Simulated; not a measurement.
## TiSi: what symmetry allows forces and stress to be

```
Ti Si
1.0
     3.55179    0.00000    0.00275
     0.00000    6.47200    0.00000
     0.00378    0.00000    4.88418
Ti Si
4 4
Cartesian
  -0.0616 3.2360 -0.0292
  1.8538 3.2360 2.4875
  1.7020 0.0000 2.4272
  0.0153 0.0000 0.0134
  0.0216 4.9851 3.0906
  0.0216 1.4869 3.0906
  1.7800 1.8641 0.3383
  1.7800 4.6079 0.3383
```

Method: DFT PBE, scalar-relativistic, plane waves, PAW.

Plane waves to 420 eV, a k mesh through Γ of 10×6×8 on the computed 8-atom cell and Gaussian smearing (0.10 eV); no spin polarisation.

This distorted cell has space group Pm, with 2 operations.

Problem. Without a calculation: in which directions can each atom feel a force?

Solution. A force must be left unchanged by every operation that keeps its atom in place, so it lies in the space that those operations leave fixed. Atoms that the group maps onto each other feel forces of one size.
```json
{"atom": "Ti1", "site symmetry": "m", "operations at the site": "2", "equivalent to atom": "1", "allowed force (Cartesian)": "in the plane normal to (0.00, 1.00, 0.00)"}
{"atom": "Ti2", "site symmetry": "m", "operations at the site": "2", "equivalent to atom": "2", "allowed force (Cartesian)": "in the plane normal to (0.00, 1.00, 0.00)"}
{"atom": "Ti3", "site symmetry": "m", "operations at the site": "2", "equivalent to atom": "3", "allowed force (Cartesian)": "in the plane normal to (0.00, 1.00, 0.00)"}
{"atom": "Ti4", "site symmetry": "m", "operations at the site": "2", "equivalent to atom": "4", "allowed force (Cartesian)": "in the plane normal to (0.00, 1.00, 0.00)"}
{"atom": "Si5", "site symmetry": "1", "operations at the site": "1", "equivalent to atom": "5", "allowed force (Cartesian)": "any direction"}
{"atom": "Si6", "site symmetry": "1", "operations at the site": "1", "equivalent to atom": "5", "allowed force (Cartesian)": "any direction"}
{"atom": "Si7", "site symmetry": "1", "operations at the site": "1", "equivalent to atom": "7", "allowed force (Cartesian)": "any direction"}
{"atom": "Si8", "site symmetry": "1", "operations at the site": "1", "equivalent to atom": "7", "allowed force (Cartesian)": "any direction"}
```

That leaves 14 independent force components of 24, tied by 2 conditions that the forces sum to zero, so 12 remain. A relaxation in this cell that keeps the symmetry moves the atoms in these directions alone.

Problem. And the stress tensor?

Solution. It must be invariant under the point group, which leaves 4 independent components: yz, xy vanish.

Problem. Do the computed values obey this?

Solution. Yes. Forces (eV/Å):
```
Ti1  2.039  0.000 -0.209
Ti2 -0.650  0.000  1.247
Ti3  1.609  0.000 -1.072
Ti4 -0.152  0.000  3.387
Si5 -0.494 -1.937 -1.553
Si6 -0.494  1.937 -1.553
Si7 -0.930 -3.721 -0.124
Si8 -0.930  3.721 -0.124
```

Stress (GPa, compression positive, xx yy zz yz xz xy): 26.95 38.83 9.85 0.00 -1.64 0.00. The program imposes the same operations on density, forces and stress, so this confirms the analysis and is no independent test of the calculation.

Timing: the PBE single point behind this (8 atoms in its input) needed 82 s on one thread (processor not recorded). The command was `dft run input.yaml --threads 1 --pin off --max-ram 2560MiB --backend cpu --events-out ev --progress --plain --runs-dir out`. The program was a development build.
